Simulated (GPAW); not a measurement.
# TiPd (Pm-3m) in GPAW: further runs

Aim: see how the results for TiPd move with the level of theory and the settings. Levels: PBEsol+D3(BJ), rSCAN. Tasks: equation of state, band structure.

All numbers are computed with GPAW 26.7.0; they aren't measurements. Logs are shortened: lines on timing, memory, paths and dates and some standing lists are left out, and cuts for length are marked. The log counts tension as positive stress, the text compression.

## (1) The crystal as given

It takes space group Pm-3m (No. 221, cubic). Conventional cell: a = 3.180 Å, b = 3.180 Å, c = 3.180 Å, α = 90.00°, β = 90.00°, γ = 90.00°. Pd (site symmetry m-3m) is surrounded by 8 Ti at 2.75 Å. Around Ti (site symmetry m-3m) lie 8 Pd at 2.75 Å.

## (2) Equation of state, PBEsol+D3(BJ)

Contents of run.py:

```python
from ase import Atoms
from ase.calculators.mixing import SumCalculator
from ase.eos import EquationOfState
from ase.io import Trajectory
from ase.units import GPa
from dftd3.ase import DFTD3
from gpaw import GPAW, PW, setup_paths

setup_paths.insert(0, '.')

atoms = Atoms(['Pd', 'Ti'],
              cell=[[3.18, 0.0, 0.0],
                    [0.0, 3.18, 0.0],
                    [0.0, 0.0, 3.18]],
              scaled_positions=[[0.0, 0.0, 0.0],
                                [0.5, 0.5, 0.5]],
              pbc=True)

traj = Trajectory('eos.traj', 'w')
volumes, energies = [], []
for x in [0.94, 0.96, 0.98, 1.0, 1.02, 1.04, 1.06]:
    a = atoms.copy()
    a.set_cell(atoms.cell * x**(1 / 3), scale_atoms=True)
    calc = GPAW(mode=PW(600),
                xc='PBEsol',
                kpts={'size': (7, 7, 7), 'gamma': True},
                occupations={'name': 'fermi-dirac', 'width': 0.05},
                nbands=27,
                convergence={'density': 1e-05, 'energy': 1e-05},
                maxiter=150,
                txt=f'eos-{x:.2f}.txt')
    a.calc = SumCalculator([calc, DFTD3(method='pbesol', damping='d3bj')])
    energies.append(a.get_potential_energy())
    volumes.append(a.get_volume())
    p = -a.get_stress()[:3].mean() / GPa
    calc.write(f'eos-{x:.2f}.gpw')
    traj.write(a)
    print(f'{x:.2f} {volumes[-1]:10.4f} A^3 {energies[-1]:14.6f} eV {p:9.3f} GPa', flush=True)

v0, e0, B = EquationOfState(volumes, energies, eos='birchmurnaghan').fit()
print(f'V0 = {v0:.4f} A^3, E0 = {e0:.6f} eV, B0 = {B / GPa:.2f} GPa')
```

Potentials or basis: PAW data sets generated in the run's folder for this functional, pw.

Started as:

```bash
> gpaw-setup -f PBEsol Pd Ti
> OMP_NUM_THREADS=1 python run.py
```

The log of the run:

```text
__  _  _
 | _ |_)|_||  |
 |__||  | ||/\| - 26.7.0

Input parameters:
  mode=PW(ecut=600.0),
  convergence={'density': 1e-05, 'energy': 1e-05},
  kpts=MonkhorstPack(size=(7, 7, 7), gamma=True),
  maxiter=150,
  nbands=27,
  occupations=Occupations(name='fermi-dirac', width=0.05),
  xc=XC(name='PBEsol')

Diagonalizing LCAO Hamiltonian
Converting LCAO to pw mode
   .-------.
  /|       |
 * |       |
 | |  Ti   |
 | .-------.
 |/       /
 Pd------*

Atoms  # Å, Bohr magnetons
|   | symbol |        x |        y |        z |    initial magnetic moments |
|---|--------|----------|----------|----------|-----------------------------|
| 0 |     Pd | 0.000000 | 0.000000 | 0.000000 | ( 0.0000,  0.0000,  0.0000) |
| 1 |     Ti | 1.557542 | 1.557542 | 1.557542 | ( 0.0000,  0.0000,  0.0000) |

Unit cell  # Å
| periodic |        x |        y |        z |  lengths |    angles |
|----------|----------|----------|----------|----------|-----------|
|      yes | 3.115084 | 0.000000 | 0.000000 | 3.115084 | 90.000000 |
|      yes | 0.000000 | 3.115084 | 0.000000 | 3.115084 | 90.000000 |
|      yes | 0.000000 | 0.000000 | 3.115084 | 3.115084 | 90.000000 |

Number of symmetries: 48
Symmetry operations  # r_c * U_cc + t_c -> r_c
|    | kind |            matrix            |
|----|------|------------------------------|
|  0 |  E   |  1, 0, 0,  0, 1, 0,  0, 0, 1 |
|  1 |  σ   |  1, 0, 0,  0, 1, 0,  0, 0,-1 |
|  2 |  σ   |  1, 0, 0,  0, 0, 1,  0, 1, 0 |
|  3 |  C4  |  1, 0, 0,  0, 0, 1,  0,-1, 0 |
|  4 |  C4  |  1, 0, 0,  0, 0,-1,  0, 1, 0 |
|  5 |  σ   |  1, 0, 0,  0, 0,-1,  0,-1, 0 |
|  6 |  σ   |  1, 0, 0,  0,-1, 0,  0, 0, 1 |
|  7 |  C2  |  1, 0, 0,  0,-1, 0,  0, 0,-1 |
|  8 |  σ   |  0, 1, 0,  1, 0, 0,  0, 0, 1 |
|  9 |  C2  |  0, 1, 0,  1, 0, 0,  0, 0,-1 |
| 10 |  C3  |  0, 1, 0,  0, 0, 1,  1, 0, 0 |
| 11 |  S6  |  0, 1, 0,  0, 0, 1, -1, 0, 0 |
| 12 |  S6  |  0, 1, 0,  0, 0,-1,  1, 0, 0 |
| 13 |  C3  |  0, 1, 0,  0, 0,-1, -1, 0, 0 |
| 14 |  C4  |  0, 1, 0, -1, 0, 0,  0, 0, 1 |
| 15 |  S4  |  0, 1, 0, -1, 0, 0,  0, 0,-1 |
| 16 |  C3  |  0, 0, 1,  1, 0, 0,  0, 1, 0 |
| 17 |  S6  |  0, 0, 1,  1, 0, 0,  0,-1, 0 |
| 18 |  σ   |  0, 0, 1,  0, 1, 0,  1, 0, 0 |
| 19 |  C4  |  0, 0, 1,  0, 1, 0, -1, 0, 0 |
| 20 |  C2  |  0, 0, 1,  0,-1, 0,  1, 0, 0 |
| 21 |  S4  |  0, 0, 1,  0,-1, 0, -1, 0, 0 |
| 22 |  S6  |  0, 0, 1, -1, 0, 0,  0, 1, 0 |
| 23 |  C3  |  0, 0, 1, -1, 0, 0,  0,-1, 0 |
| 24 |  S6  |  0, 0,-1,  1, 0, 0,  0, 1, 0 |
| 25 |  C3  |  0, 0,-1,  1, 0, 0,  0,-1, 0 |
| 26 |  C4  |  0, 0,-1,  0, 1, 0,  1, 0, 0 |
| 27 |  σ   |  0, 0,-1,  0, 1, 0, -1, 0, 0 |
| 28 |  S4  |  0, 0,-1,  0,-1, 0,  1, 0, 0 |
| 29 |  C2  |  0, 0,-1,  0,-1, 0, -1, 0, 0 |
| 30 |  C3  |  0, 0,-1, -1, 0, 0,  0, 1, 0 |
| 31 |  S6  |  0, 0,-1, -1, 0, 0,  0,-1, 0 |
| 32 |  C4  |  0,-1, 0,  1, 0, 0,  0, 0, 1 |
| 33 |  S4  |  0,-1, 0,  1, 0, 0,  0, 0,-1 |
| 34 |  S6  |  0,-1, 0,  0, 0, 1,  1, 0, 0 |
| 35 |  C3  |  0,-1, 0,  0, 0, 1, -1, 0, 0 |
| 36 |  C3  |  0,-1, 0,  0, 0,-1,  1, 0, 0 |
| 37 |  S6  |  0,-1, 0,  0, 0,-1, -1, 0, 0 |
| 38 |  σ   |  0,-1, 0, -1, 0, 0,  0, 0, 1 |
| 39 |  C2  |  0,-1, 0, -1, 0, 0,  0, 0,-1 |
| 40 |  σ   | -1, 0, 0,  0, 1, 0,  0, 0, 1 |
| 41 |  C2  | -1, 0, 0,  0, 1, 0,  0, 0,-1 |
| 42 |  C2  | -1, 0, 0,  0, 0, 1,  0, 1, 0 |
| 43 |  S4  | -1, 0, 0,  0, 0, 1,  0,-1, 0 |
| 44 |  S4  | -1, 0, 0,  0, 0,-1,  0, 1, 0 |
| 45 |  C2  | -1, 0, 0,  0, 0,-1,  0,-1, 0 |
| 46 |  C2  | -1, 0, 0,  0,-1, 0,  0, 0, 1 |
| 47 |  i   | -1, 0, 0,  0,-1, 0,  0, 0,-1 |
[... 65 lines left out ...]
    |   4p |  6.000 |     -51.151 |    1.360 |
    |   5p |  0.000 |      -0.235 |    1.360 |
    |   4d | 10.000 |      -4.049 |    1.228 |
    |    s |        |      23.922 |    1.228 |
    |    d |        |      23.162 |    1.228 |

    Using partial waves for Pd as LCAO basis

  Ti:
    name:    Titanium
    Z:       22.0
    valence: 12
    core:    10
    charge:  0.0  # [|e|]
    compensation charges:
      type: gauss
      rc: 0.38  # [Å]
      lmax: 2
    cutoffs:
      filter: 2.23  # [Å]
      core: 1.02  # [Å]
    projectors
    | kind |    occ | energy [eV] | rcut [Å] |
    |------|--------|-------------|----------|
    |   3s |  2.000 |     -62.441 |    1.270 |
    |   4s |  2.000 |      -4.477 |    1.270 |
    |   3p |  6.000 |     -38.776 |    1.058 |
    |   4p |  0.000 |      -1.449 |    1.058 |
    |   3d |  2.000 |      -4.275 |    1.058 |
    |    d |        |      22.937 |    1.058 |

    Using partial waves for Ti as LCAO basis

Reference energy: -160358.347833  # eV

eigensolver:
  PPCG
  Converge bands: occupied
  niter=2

density mixing:
  MSR1-Mixer
  Pratt-step length: 0.05
  Maximum mixing coefficient: 0.75
  Old densities: 10
  SVD Regularization: 0.005
  Good broyden scale: 1.0
  Trust region scale: 1.0
  Backstep threshold: 4.0
  History deletion threshold: 6.0
  Fourier metric: weight=20.0, sigma=0.015

occupation numbers:
  Fermi-Dirac:
    width: 0.0500  # eV

poisson solver:
  ecut: 4800.0  # eV

xc functional:
  name: PBEsol with 2 nearest neighbor stencil

convergence criteria:
- Maximum integral of absolute [dens]ity change: 1e-05 electrons / valence electron
- Maximum [total energy] change in last 3 cyles: 1e-05 eV / valence electron
- Maximum integral of absolute [eigenst]ate change: 4e-08 eV^2 / valence electron
maximum number of iterations: 150

SCF iterations
|iter     | |      energy | eigst |  dens |
|---------|-|-------------|-------|-------|
|iter:   1| |  -18.436234 | +0.18 |       |
|iter:   2| |  -14.444878 | -1.50 | -0.65 |
|iter:   3| |  -13.484369 | -1.96 | -1.02 |
|iter:   4| |  -12.838615 | -1.61 | -1.18 |
|iter:   5| |  -12.773556 | -2.59 | -1.66 |
|iter:   6| |  -12.744136 | -3.45 | -1.92 |
|iter:   7| |  -12.740153 | -3.23 | -2.23 |
|iter:   8| |  -12.736356 | -4.22 | -2.36 |
|iter:   9| |  -12.735767 | -4.99 | -2.79 |
|iter:  10| |  -12.735750 | -6.20 | -3.47 |
|iter:  11| |  -12.735741c| -6.57 | -3.80 |
|iter:  12| |  -12.735741c| -7.95c| -5.16c|

Converged in 12 steps
Energy contributions relative to reference atoms: (reference = -160358.347833)

Energy contributions:
  Kinetic:           1.769015
  Coulomb:          -7.008920
  Zero:             -0.047944
  External:          0.000000
  Xc:               -7.438039
  Entropy:          -0.019707
  Spinorbit:         0.000000
  ----------------------------
  Free energy:     -12.745594
  Extrapolated:    -12.735741

dipole moment: (-9.373048, -9.373048, -9.373048)  # |e|*Ang

Fermi level: 10.304
Eigenvalues  # (at kpt = [0.000, 0.000, 0.000])
| band index |      eig [eV] | occ [0-2] |
|------------|---------------|-----------|
|          0 |       -46.861 |     2.000 |
|        ... |               |           |
|          5 |       -23.123 |     2.000 |
|          6 |       -23.123 |     2.000 |
|          7 |         2.701 |     2.000 |
|          8 |         4.815 |     2.000 |
|          9 |         4.815 |     2.000 |
|         10 |         7.149 |     2.000 |
[... 8 lines left out ...]
|         19 |        18.664 |     0.000 |
|         20 |        18.664 |     0.000 |
|        ... |               |           |
|         26 |        28.398 |     0.000 |

No gap
No difference between direct/indirect transitions

Stress tensor  # eV/Ang^3
|         x |         y |         z |
|-----------|-----------|-----------|
| -0.018642 | -0.000000 |  0.000000 |
| -0.000000 | -0.018642 |  0.000000 |
|  0.000000 |  0.000000 | -0.018642 |

# Writing to eos-0.94.gpw (mode='')
```

stdout:

```text
0.94    30.2280 A^3     -14.026626 eV    -3.918 GPa
0.96    30.8711 A^3     -14.005432 eV    -7.374 GPa
0.98    31.5143 A^3     -13.971480 eV   -10.441 GPa
1.00    32.1574 A^3     -13.925493 eV   -13.155 GPa
1.02    32.8006 A^3     -13.869158 eV   -15.560 GPa
1.04    33.4437 A^3     -13.803891 eV   -17.683 GPa
1.06    34.0869 A^3     -13.730699 eV   -19.554 GPa
<dir> UserWarning: The minimum volume of your fit is not in your volumes.  You may not have a minimum in your dataset!
  warnings.warn(
V0 = 29.6698 A^3, E0 = -14.032659 eV, B0 = 192.52 GPa
```

eos-0.96.txt:

```text
SCF iterations
|iter     | |      energy | eigst |  dens |
|---------|-|-------------|-------|-------|
|iter:   1| |  -18.404968 | +0.17 |       |
|iter:   2| |  -14.411123 | -1.49 | -0.64 |
|iter:   3| |  -13.498205 | -1.98 | -1.02 |
|iter:   4| |  -12.847322 | -1.61 | -1.18 |
|iter:   5| |  -12.779402 | -2.53 | -1.64 |
|iter:   6| |  -12.750861 | -3.50 | -1.91 |
[... 45 lines left out ...]
|         20 |        18.229 |     0.000 |
|        ... |               |           |
|         26 |        27.995 |     0.000 |

No gap
No difference between direct/indirect transitions

Stress tensor  # eV/Ang^3
|        x |        y |        z |
|----------|----------|----------|
| 0.004660 | 0.000000 | 0.000000 |
| 0.000000 | 0.004660 | 0.000000 |
| 0.000000 | 0.000000 | 0.004660 |

# Writing to eos-0.96.gpw (mode='')
```

Wall time 83 s (1 thread of Arm Neoverse V2, shared host); peak memory 0.25 GiB.

Results:

```
Equilibrium volume : 14.84 Å³/atom (rough: see the caveat)
Bulk modulus       : 192 GPa (rough)
```

Energy against volume, from the lowest point:
```csv
volume (Å³/atom),energy (meV/atom)
15.114,0.00
15.436,10.40
15.757,27.19
16.079,50.00
16.400,77.99
16.722,110.44
17.043,146.86
```

Caveat: the minimum lies near or beyond the end of the volumes run.

## (3) Band structure, rSCAN, spin-orbit coupling, no magnetisation

Contents of run.py:

```python
import numpy as np
from ase.dft.bandgap import bandgap
from ase.io import read, write
from ase.units import GPa
from gpaw import GPAW, PW
from gpaw.spinorbit import soc_eigenstates

atoms = read('TiPd.xyz')

calc = GPAW(mode=PW(600),
            xc='MGGA_X_RSCAN+MGGA_C_RSCAN',
            kpts={'size': (7, 7, 7), 'gamma': True},
            occupations={'name': 'fermi-dirac', 'width': 0.05},
            nbands=27,
            convergence={'density': 1e-05, 'energy': 1e-05},
            maxiter=150,
            txt='gpaw.txt')
atoms.calc = calc
energy = atoms.get_potential_energy()
forces = atoms.get_forces()
stress = atoms.get_stress()
calc.write('gs.gpw')
write('result.traj', atoms)
print(f'Energy: {energy:.6f} eV')
print('Forces (eV/A):')
print(forces.round(4))
print('Stress (GPa):', (stress / GPa).round(3))
print('Fermi level:', round(calc.get_fermi_level(), 4), 'eV')
print(f'Gap: {bandgap(calc)[0]:.4f} eV, direct: {bandgap(calc, direct=True)[0]:.4f} eV')

path = atoms.cell.bandpath('GXMGRX,MR', npoints=100, eps=1e-4)
bs_calc = calc.fixed_density(kpts=path, symmetry='off', nbands=39,
                             convergence={'bands': 'CBM+6.0', 'eigenstates': 1e-6}, txt='bands.txt')
bs = bs_calc.band_structure()
bs.write('bs.json')
print(f'Gap on the path: {bandgap(bs_calc)[0]:.4f} eV')

soc = soc_eigenstates(bs_calc, theta=90, phi=45, ignore_xc_potential=True)
np.savetxt('soc_bands.dat', soc.eigenvalues(), fmt='%.4f')
mesh = soc_eigenstates('gs.gpw', theta=90, phi=45, ignore_xc_potential=True)
np.savetxt('soc_mesh.dat', mesh.eigenvalues(), fmt='%.4f')
print('Fermi level with spin-orbit coupling:', round(mesh.fermi_level, 4), 'eV')
```

Contents of TiPd.xyz:

```xyz
2
Lattice="3.1800000000 0.0000000000 0.0000000000 0.0000000000 3.1800000000 0.0000000000 0.0000000000 0.0000000000 3.1800000000" Properties=species:S:1:pos:R:3 pbc="T T T"
Pd     0.0000000000      0.0000000000      0.0000000000
Ti     1.5900000000      1.5900000000      1.5900000000
```

Potentials or basis: GPAW PAW data sets (gpaw-data 1.2.1), pw.

Started as:

```bash
> OMP_NUM_THREADS=1 python run.py
```

Run time: 96 s. Hardware: 1 thread of Arm Neoverse V2, shared host; peak memory 0.45 GiB.

It converged, with:

* Free energy: -50.1198 eV
* Pressure: -3.8 GPa
* Band gap along the path: none (metal or under the smearing width)

Levels at the corners of the path, in eV from the Fermi level:
| point | band 25 | band 26 | band 27 | band 28 | band 29 | band 30 | band 31 | band 32 |
| --- | --- | --- | --- | --- | --- | --- | --- | --- |
| Γ | -2.97 | -2.97 | 0.51 | 0.51 | 0.51 | 0.51 | 2.14 | 2.14 |
| X | -2.72 | -2.72 | -0.81 | -0.81 | -0.61 | -0.61 | 0.35 | 0.35 |
| M | -0.76 | -0.76 | 0.33 | 0.33 | 0.52 | 0.52 | 0.95 | 0.95 |
| Γ | -2.97 | -2.97 | 0.51 | 0.51 | 0.51 | 0.51 | 2.14 | 2.14 |
| R | -1.87 | -1.87 | -1.68 | -1.68 | -1.68 | -1.68 | 2.43 | 2.43 |
| X | -2.72 | -2.72 | -0.81 | -0.81 | -0.61 | -0.61 | 0.35 | 0.35 |
| M | -0.76 | -0.76 | 0.33 | 0.33 | 0.52 | 0.52 | 0.95 | 0.95 |
| R | -1.87 | -1.87 | -1.68 | -1.68 | -1.68 | -1.68 | 2.43 | 2.43 |

Caveat: spin-orbit coupling was added after a scalar SCF, so levels and gaps hold it while energy, forces, pressure and moments don't; this program's spin-orbit splittings come out too wide for heavy elements; the PAW data sets were made with another functional, which shifts forces and pressure a little.
